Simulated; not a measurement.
The system is CuO (Tenorite).

```
Cu O
1.0
     2.34185   -1.71130    0.00000
     2.34185    1.71130    0.00000
    -0.85003    0.00000    5.05787
Cu O
2 2
Direct
  0.50000 0.00000 0.50000
  0.00000 0.50000 0.00000
  0.41840 0.58160 0.75000
  0.58160 0.41840 0.25000
```

| Property | Result |
| --- | --- |
| Program | unnamed code |
| Task | relaxation of cell and atoms |
| Functional | PBEsol |
| Potentials or basis | built-in PAW |
| Cutoff | 420 eV (not typed: the program's choice for these potentials) |
| k mesh | 10 × 10 × 5 |
| Occupations | fermi-dirac, width 0.05 eV |
| Spin | no spin polarisation |

At the start: volume 10.13 Å³/atom.

**Question.** How do energy, volume and symmetry change on relaxing?

**Answer.** It ends after 21 steps and the volume is 10.67 Å³/atom (+5.2 %); space group P4_2/mmc (No. 131, to 0.05 Å).

Step by step:
```csv
step,energy change (eV),largest force (eV/Å),volume (Å³)
1,0.0000,0.3619,40.54
2,-0.0231,0.2980,40.67
3,-0.0694,0.0223,41.31
4,-0.0825,0.0120,40.98
5,-0.0871,0.0004,41.71
6,-0.0872,0.0010,41.79
7,-0.0872,0.0000,41.79
8,-0.1169,0.0018,41.79
9,-0.1289,0.0087,42.15
10,-0.1325,0.0151,42.54
11,-0.1331,0.0017,42.48
12,-0.1438,0.0032,42.48
13,-0.1466,0.0011,42.59
14,-0.1466,0.0013,42.65
15,-0.1467,0.0001,42.64
16,-0.1488,0.0005,42.64
17,-0.1492,0.0002,42.66
18,-0.1492,0.0000,42.66
19,-0.1495,0.0000,42.66
20,-0.1495,0.0000,42.66
21,-0.1495,0.0000,42.66
```

Final structure:
```
CELL_PARAMETERS angstrom
2.04502 -2.04328 0.15948
2.04502 2.04328 0.15948
-0.39784 0.00000 5.07417
ATOMIC_POSITIONS crystal
Cu 0.50000 0.00000 0.50000
Cu 0.00000 0.50000 0.00000
O 0.49989 0.50011 0.75000
O 0.50011 0.49989 0.25000
```

Caveat: the plane-wave basis is chosen anew once the cell has moved, so the energies of steps on either side of that aren't comparable; the pressure holds a Pulay correction of +0.7 GPa for the finite cutoff; the run has no spin polarisation; the PAW data sets come from PBE, with cores solved anew for the run's functional, which leaves a small shift of forces and pressure.

The PBEsol cell relaxation behind this (4 atoms in its input) took 2.1 min of wall time on 2 threads of Arm Neoverse V2, with a peak memory of 0.43 GiB. Launch command: `dft run input.yaml --threads 2 --pin off --max-ram 5632MiB --backend cpu --events-out ev --progress --plain --runs-dir out`. The host was shared, and the program was a development build.
